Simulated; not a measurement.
A run of the program is set up as follows.

Contents of input.yaml:

```yaml
crystal:
  lattice:
    - [-2.2236166581, 2.2236166581, 5.0517630417]
    - [2.2236166581, -2.2236166581, 5.0517630417]
    - [2.2236166581, 2.2236166581, -5.0517630417]
  atoms:
    - { symbol: Ir, position: [0.23877015, 0.23877015, 0.0] }
    - { symbol: La, position: [0.57852601, 0.57852601, 0.0] }
    - { symbol: Ge, position: [0.00048547, 0.00048547, 0.0] }
    - { symbol: Ge, position: [0.84262793, 0.34262793, 0.5] }
    - { symbol: Ge, position: [0.34262793, 0.84262793, 0.5] }
hamiltonian:
  xc: pbesol
  pseudopotentials: { kind: paw }
kpoints:
  mp_grid: { grid: [8, 8, 8] }
  band_path:
    path:
      - [[0.0, 0.0, 0.0], [0.5, -0.5, 0.0], [0.5, -0.5, 0.0968732565], [0.2984366283, -0.2984366283, 0.2984366283], [0.0, 0.0, 0.0], [0.5, 0.5, -0.5], [0.7015633717, 0.2984366283, -0.2984366283], [0.5, 0.0, 0.0], [0.75, -0.25, -0.25], [0.9031267435, 0.0968732565, -0.5], [0.5, 0.5, -0.5]]
      - [[0.5, -0.5, 0.0], [0.75, -0.25, -0.25]]
    npoints: 14
scf:
  occupations: { method: fermi_dirac, width: 0.05 }
  n_extra_bands: 12
output:
  forces: true
  stress: true
  eigenvalues: true
  fatbands: true
  write_density: true
  write_potential: true
  elf: true
  volumetric_format: npy
```

Potentials or basis: built-in PAW.

The run is started by

```console
$ dft run input.yaml --threads 2 --pin off --max-ram 5632MiB --backend cpu --events-out ev --progress --plain --runs-dir out
```

Q: What does it give for the pressure?

A: -2.4 GPa.

Q: Predict the band gap on the k mesh.

A: None (metal or under the smearing width).

Forces on the atoms (eV/Å):
```
Ir   0.000  0.000 -0.003
La   0.000  0.000 -0.021
Ge   0.000  0.000  0.042
Ge   0.000  0.000 -0.009
Ge   0.000  0.000 -0.009
```

Caveat: spin-orbit coupling is left out, which moves the levels of the heavy elements; the PAW data sets come from PBE, with cores solved anew for the run's functional, which leaves a small shift of forces and pressure.

Run time: the PBEsol band structure behind this (5 atoms in its input) took 90 s of wall time on 2 threads of Arm Neoverse N1, with a peak memory of 0.74 GiB. The host was shared, and the program was a development build.
